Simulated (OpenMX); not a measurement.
The system is BP.

```xyz
2
Lattice="0.0000 2.2690 2.2690 2.2690 0.0000 2.2690 2.2690 2.2690 0.0000" Properties=species:S:1:pos:R:3 pbc="T T T"
P     3.4165    3.5021    3.4885
B     0.0326   -0.0009    0.0154
```

The cell isn't the ideal one: atoms moved at random, drawn with an rms of 0.15 Å.

- Program: OpenMX 3.8.5
- Task: relaxation of the atoms
- Functional: PBE
- Dispersion: D4
- Potentials or basis: OpenMX 2013 PBE set, P7.0-s2p2d1, B7.0-s2p2, grid cutoff 300 Ry
- k mesh: 7 × 7 × 7
- Occupations: fermi-dirac, width 0.05 eV
- Spin: collinear spin, ferromagnetic start
- Starting moments: [0.5, 0.0] μB

At the start: volume 11.68 Å³/atom.

Problem. Where does the relaxation end?

Solution. Over 5 steps the energy falls by 71.5 meV/atom; space group F-43m (No. 216, to 0.05 Å); moment 0.00 μB per cell.

Step by step:
| step | energy change (eV) | largest force (eV/Å) |
| --- | --- | --- |
| 1 | 0.0000 | 2.2699 |
| 2 | -0.1087 | 1.1129 |
| 3 | -0.1426 | 0.1266 |
| 4 | -0.1429 | 0.0462 |
| 5 | -0.1430 | 0.0141 |

Final structure:
```
P B
1.0
     0.00000    2.26900    2.26900
     2.26900    0.00000    2.26900
     2.26900    2.26900    0.00000
P B
1 1
Cartesian
  3.4260 3.4524 3.4537
  0.0232 0.0489 0.0501
```

Caveat: the basis of atomic orbitals isn't converged, which shifts pressures, moduli and gaps.

The PBE+D4 relaxation behind this (2 atoms in its input) took 4.7 min of wall time on one thread of Arm Neoverse V1. The host was shared with other jobs.
